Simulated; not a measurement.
# Mg2PbO4: the band gap up the ladder of functionals

The task here is to estimate one member of a computed series from the others.

Program: an electronic-structure code. PAW datasets, plane waves. (Simulation; spin polarisation is off.)

### The system as given

The cell was relaxed beforehand with r2SCAN.

It is orthorhombic, Pbam (No. 55); conventional cell a = 5.214 Å, b = 10.158 Å, c = 3.163 Å, 11.97 Å³ an atom. Mg has 6 O at 2.00–2.32 Å; Pb has 6 O at 2.17 Å; O has 4 Mg at 2.09–2.32 Å and 1 Pb at 2.17 Å; O has 2 Mg at 2.00–2.15 Å and 2 Pb at 2.17 Å.

The structure in full:

```xyz
14
Lattice="5.2135 0.0000 0.0000 0.0000 10.1580 0.0000 0.0000 0.0000 3.1632" Properties=species:S:1:pos:R:3 pbc="T T T"
Mg    0.1076    2.8920    0.0000
Mg    2.4992    7.9710    0.0000
Mg    2.7144    2.1871    0.0000
Mg    5.1060    7.2661    0.0000
Pb    0.0000    0.0000    1.5816
Pb    2.6068    5.0790    1.5816
O     1.1909    8.3486    1.5816
O     1.1111    0.9913    0.0000
O     1.4957    6.0703    0.0000
O     1.4158    3.2696    1.5816
O     3.7977    6.8884    1.5816
O     3.7179    4.0877    0.0000
O     4.1025    9.1667    0.0000
O     4.0226    1.8094    1.5816
```

The first run:

input.yaml

```yaml
crystal:
  lattice:
    - [5.2135469739, 0.0, 0.0]
    - [0.0, 10.1580391852, 0.0]
    - [0.0, 0.0, 3.1631947463]
  atoms:
    - { symbol: Mg, position: [0.0206379438, 0.2846965103, 0.0] }
    - { symbol: Mg, position: [0.4793620562, 0.7846965103, 0.0] }
    - { symbol: Mg, position: [0.5206379438, 0.2153034897, 0.0] }
    - { symbol: Mg, position: [0.9793620562, 0.7153034897, 0.0] }
    - { symbol: Pb, position: [0.0, 0.0, 0.5] }
    - { symbol: Pb, position: [0.5, 0.5, 0.5] }
    - { symbol: O, position: [0.2284289625, 0.8218730918, 0.5] }
    - { symbol: O, position: [0.2131153533, 0.0975875692, 0.0] }
    - { symbol: O, position: [0.2868846467, 0.5975875692, 0.0] }
    - { symbol: O, position: [0.2715710375, 0.3218730918, 0.5] }
    - { symbol: O, position: [0.7284289625, 0.6781269082, 0.5] }
    - { symbol: O, position: [0.7131153533, 0.4024124308, 0.0] }
    - { symbol: O, position: [0.7868846467, 0.9024124308, 0.0] }
    - { symbol: O, position: [0.7715710375, 0.1781269082, 0.5] }
kpoints:
  mp_grid: { grid: [6, 4, 8] }
  band_path:
    path:
      - [[0.0, 0.0, 0.0], [0.5, 1.283542351901e-33, 1.028299541265e-34], [0.5, 0.5, 8.481600207373e-35], [3.809157777973e-50, 0.5, -1.801395205282e-35], [0.0, 0.0, 0.0], [-1.674033745687e-51, 1.680563262495e-50, 0.5], [0.5, 1.283542351901e-33, 0.5], [0.5, 0.5, 0.5], [2.555052403561e-50, 0.5, 0.5], [-1.674033745687e-51, 1.680563262495e-50, 0.5]]
      - [[0.5, 1.283542351901e-33, 1.028299541265e-34], [0.5, 1.283542351901e-33, 0.5]]
      - [[3.809157777973e-50, 0.5, -1.801395205282e-35], [2.555052403561e-50, 0.5, 0.5]]
      - [[0.5, 0.5, 8.481600207373e-35], [0.5, 0.5, 0.5]]
    npoints: 10
hamiltonian:
  xc: pbe
scf:
  occupations: { method: fermi_dirac, width: 0.02 }
  n_extra_bands: 7
output:
  forces: true
  stress: true
  eigenvalues: true
  write_density: true
  write_potential: true
  elf: true
  volumetric_format: npy
```

Among the steps run: Band structure with PBE; r2SCAN; HSE06; Single point with PBE+SOC; Single point with PBE0.

One table of the session follows, with a row left open; its other results are not shown here.

```
  level  gap (eV)
    PBE      1.37
 r2SCAN      1.77
  HSE06      2.60
PBE+SOC      1.39
   PBE0         ?
```

**Question.** Estimate the row for PBE0.

As computed: gap (eV): 3.32. In the column «gap (eV)» it is the highest.

Meshes: PBE 6×4×8, r2SCAN 6×4×8, HSE06 4×2×4, PBE+SOC 6×4×8, PBE0 4×2×4

What this shows: PBE gives the least gap, 1.37 eV, and PBE0 the largest, 3.32 eV. PBE reaches 53 % of the HSE06 value, and r2SCAN 68 %. PBE0 lies 0.72 eV above HSE06, which differs from it by screening the long-range exchange.

Caveats from the session: Warnings in the runs' records: stress exchange threshold loose, stress scf threshold loose.

Timing: 5 timed runs behind this (inputs of 14 atoms) needed 6.3 to 59 s of wall time each (median 16 s), on one NVIDIA H100 GPU, with 2 threads of AMD EPYC 7R13 (Zen 3). For example: r2SCAN single point, 6.3 s; PBE band structure, 11 s; HSE06 single point, 50 s; PBE0 single point, 59 s. This isn't a like-for-like benchmark. The hosts were shared, and the program was a development build.
